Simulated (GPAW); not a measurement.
## NbW in GPAW: convergence with bands over the usual count

The system is NbW.

```
CELL_PARAMETERS angstrom
1.61743 -2.27363 0.00000
1.61743 2.27363 0.00000
0.00000 0.00000 4.59849
ATOMIC_POSITIONS crystal
W 0.50000 0.50000 0.50000
Nb 0.00000 0.00000 0.00000
```

The cell comes from a database or a generator and needn't be the stable form of this composition.

- Program: GPAW 26.7.0
- Task: convergence study
- Functional: PBE
- Potentials or basis: GPAW PAW data sets (gpaw-data 1.2.1)
- Cutoff: 600 eV
- Basis: pw
- k mesh: 8 × 8 × 5
- Occupations: fermi-dirac, width 0.05 eV
- Spin: no spin polarisation

These are the settings of the first run; the series varies bands over the usual count, with any setting tied to it.

Hardware: 1 thread of Arm Neoverse V1, on a shared host.

| bands over the usual count | energy less the tightest run, at zero smearing (meV/atom) | SCF cycles | CPU time (s) | peak memory (GiB) |
| --- | --- | --- | --- | --- |
| 0.72 | 0.00 | 10 | 22 | 0.16 |
| 0.8 | 0.00 | 10 | 24 | 0.16 |
| 0.9 | 0.00 | 10 | 27 | 0.17 |
| 1 | 0.00 | 10 | 29 | 0.17 |
| 1.3 | 0.00 | 10 | 39 | 0.18 |
| 1.7 | 0.00 | 10 | 49 | 0.19 |
| 2.5 | 0.00 | 10 | 82 | 0.21 |

Against the tightest run, the energy stays within 1 meV/atom from 0.72 on. The tightest run that finished is the yardstick and may itself not be fully converged.

Spin-orbit coupling is left out, which matters for the levels of W.
